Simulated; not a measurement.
Consider a crystal of MnMoN2 in space group P4/mmm (No. 123), with Mn on 1a; Mo on 1c; N on 2h.

These are results of DFT PBE, scalar-relativistic, plane waves, PAW, not measurements. Cutoff 420 eV, Γ-centred mesh, Gaussian smearing, collinear spin.

Energies over the elements count from the elements' standard structures at the same level (N₂ as a molecule), with no fitted energy shifts.

**Question.** Which cell and coordinates does it relax to?

**Answer.**

Space group P4/mmm (No. 123). a = 3.593 Å, b = 3.593 Å, c = 5.106 Å, α = 90.00°, β = 90.00°, γ = 90.00°
```json
{"atom": "Mn", "site": "1a", "symmetry": "4/mmm", "x": "0.0000", "y": "0.0000", "z": "0.0000"}
{"atom": "Mo", "site": "1c", "symmetry": "4/mmm", "x": "0.5000", "y": "0.5000", "z": "0.0000"}
{"atom": "N", "site": "2h", "symmetry": "4mm", "x": "0.5000", "y": "0.5000", "z": "0.3850"}
```

Around Mn lie 4 Mo at 2.54 Å; Mo is surrounded by 2 N at 1.97 Å and 4 Mn at 2.54 Å; around N lie 1 N at 1.17 Å and 1 Mo at 1.97 Å. Another local minimum with the same sites may exist.

**Question.** And its energy and gap?

**Answer.** The formation energy is +0.56 eV/atom, the gap on the 14×14×10 mesh of the 4-atom cell is 0 eV (a metal) and the net moment per atom is 0.78 μB. The moment by site is Mn 3.4; Mo -0.4 μB. It can't be a ground state, since the elements alone are lower.

The last run used collinear spin and Gaussian smearing of 0.10 eV. The magnetic state reached may not be the lowest. Symmetry constrained the relaxation, so the result can be a saddle point. Another cell of MnMoN2 relaxed alike, in P6_3/mmc (a Materials Project cell), lies 0.91 eV/atom lower, so this cell isn't the stable form at this level. Site moments count only spheres around the atoms; the net moment includes the space between them.

Wall times, where recorded: PBE single point (4 atoms), 5.1 s; PBE cell relaxation (3 runs, 4 to 8 atoms), 46 s to 2.9 min each. They ran on one thread of Intel Xeon 6975P-C (Granite Rapids). Launch command: `dft run input.yaml --threads 1 --pin off --max-ram 2560MiB --backend cpu --events-out ev --progress --plain --runs-dir out`. Each time covers all that its run computed. The hosts were shared, and the program was a development build.
